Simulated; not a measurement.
Ta2Se: the effect of dispersion

Crystal: Ta2Se.

```
Ta Se
1.0
     3.37500    0.00000    0.00000
     0.00000    3.37500    0.00000
     0.00000    0.00000    9.83200
Ta Se
4 2
Direct
  0.00000 0.50000 0.92240
  0.50000 0.00000 0.07760
  0.00000 0.50000 0.24470
  0.50000 0.00000 0.75530
  0.00000 0.50000 0.63350
  0.50000 0.00000 0.36650
```

Alike in all runs:

| Quantity | Value |
| --- | --- |
| Program | unnamed code |
| Task | relaxation of cell and atoms |
| Functional | r2SCAN |
| Potentials or basis | built-in PAW |
| Cutoff | 500 eV (not typed: the program's choice for these potentials) |
| k mesh | 8 × 8 × 3 |
| Occupations | fermi-dirac, width 0.05 eV |
| Spin | no spin polarisation |

Each run relaxes the cell or the atoms first.

```csv
dispersion,relaxed volume (Å³/atom),relaxed volume (Å³/atom)
none,?,?
D3(BJ),18.68,18.68
D3(BJ)-ATM,18.92,18.92
D4,19.07,19.07
rVV10,18.87,18.87
```

What does the run with dispersion none give?

Relaxed volume 19.46 Å³/atom; relaxed volume 19.46 Å³/atom.

Caveats: the plane-wave basis is chosen anew once the cell has moved, so the energies of steps on either side of that aren't comparable; the PAW data sets come from PBE, with cores solved anew for the run's functional, which leaves a small shift of forces and pressure; pairwise dispersion overbinds metals, which lowers pressure and volume (some runs); the dispersion damping was fitted for another functional or another form of the correction (some runs).

Timing: 5 timed runs behind this (inputs of 6 atoms) took 66 s to 1.8 min of wall time each (median 85 s), on 2 threads of Arm Neoverse V2. Among them: r2SCAN+D3(BJ) cell relaxation, 66 s; r2SCAN+D4 cell relaxation, 72 s; r2SCAN cell relaxation, 1.7 min. This isn't a like-for-like benchmark. The hosts were shared, and the program was a development build.
